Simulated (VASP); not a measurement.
## GdP under changes of volume

One of the cells (24.111 Å³/atom); the others are scaled copies at fixed shape and fractional positions:

```
CELL_PARAMETERS angstrom
0.00000 2.88894 2.88894
2.88894 0.00000 2.88894
2.88894 2.88894 0.00000
ATOMIC_POSITIONS crystal
Gd 0.00000 0.00000 0.00000
P 0.50000 0.50000 0.50000
```

The cell comes from a database or a generator and needn't be the stable form of this composition.

| Quantity | Value |
| --- | --- |
| Program | VASP 6.6.1 |
| Functional | PBE |
| Potentials or basis | VASP PAW PBE potentials, release 64 (Gd, P) |
| Cutoff | 520 eV |
| k mesh | 8 × 8 × 8 |
| Occupations | fermi-dirac, width 0.05 eV |
| Spin | collinear spin, ferromagnetic start |
| Starting moments | [7.0, 0.0] μB |

```tsv
volume (Å³/atom)	energy over the lowest point (meV/atom)	pressure (GPa)	moment (μB per cell)
22.220	?	?	?
22.693	6.92	3.2	6.98
23.166	0.00	1.3	6.98
24.111	1.01	-1.8	6.99
24.584	8.07	-3.1	6.99
25.057	18.94	-4.3	7.00
```

Question: What does the run at 22.220 Å³/atom give?

Answer: Energy over the lowest point 19.54 meV/atom; pressure 5.2 GPa; moment 6.97 μB per cell.

Worked out: A Birch-Murnaghan fit of order 3 (a polynomial in V^(-2/3)) to the other rows has its minimum at 23.58 Å³/atom with B0 = V·E''(V) = 79 GPa and B' = 3.8. It gives 19.49 meV/atom at 22.220 Å³/atom, against the run's 19.54, and -dE/dV = 5.3 GPa, against 5.2. A straight line through the other rows of the moment, of slope 0.00812 μB per Å³/atom, extrapolates to 6.97 μB, against the run's 6.97.

Energies are extrapolated to zero smearing.

Caveats: a cell with one magnetic atom can't hold antiferromagnetic order, which such compounds often take; without U or exact exchange the f levels are misplaced, which can shift volumes.

Timing: 6 timed runs behind this (PBE equation of state; inputs of 2 atoms) took 2.4 to 6.3 min of wall time each (median 3.7 min), on one MPI rank of Intel Xeon Platinum 8488C (Sapphire Rapids). Launch command: `mpirun -np 1 vasp_std > vasp.out`. The hosts were shared with other jobs, which can slow a run.
